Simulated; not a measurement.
**TiAl3: the effect of functional**

TiAl3:

```
Ti Al
1.0
    -1.93626    1.93626    4.33700
     1.93626   -1.93626    4.33700
     1.93626    1.93626   -4.33700
Ti Al
1 3
Direct
  0.00000 0.00000 0.00000
  0.25000 0.75000 0.50000
  0.75000 0.25000 0.50000
  0.50000 0.50000 0.00000
```

The cell comes from a database or a generator and needn't be the stable form of this composition.

The cell isn't the ideal one: volume scaled by 1.04.

Alike in all runs:

| Property | Result |
| --- | --- |
| Program | unnamed code |
| Task | single point |
| Potentials or basis | all-electron LAPW, scalar-relativistic |
| Cutoff | 190 eV (chosen from the basis error) |
| Basis error allowed | 0.002 eV/atom |
| k mesh | 10 × 10 × 10 |
| Occupations | fermi-dirac, width 0.05 eV |
| Spin | no spin polarisation |

```tsv
functional	pressure (GPa)
LDA	?
PBEsol	-4.5
r2SCAN	-4.0
```

Question: What does the run with functional LDA give?

Answer: Pressure -7.2 GPa.

Wall times with 4 atoms in the input: PBEsol single point, 37 s; LDA single point, 51 s; r2SCAN single point, 59 s. They ran on 2 threads of Intel Xeon at 2.5 GHz (Skylake/Cascade Lake). This isn't a like-for-like benchmark. The hosts were shared with other jobs. The program was a development build.
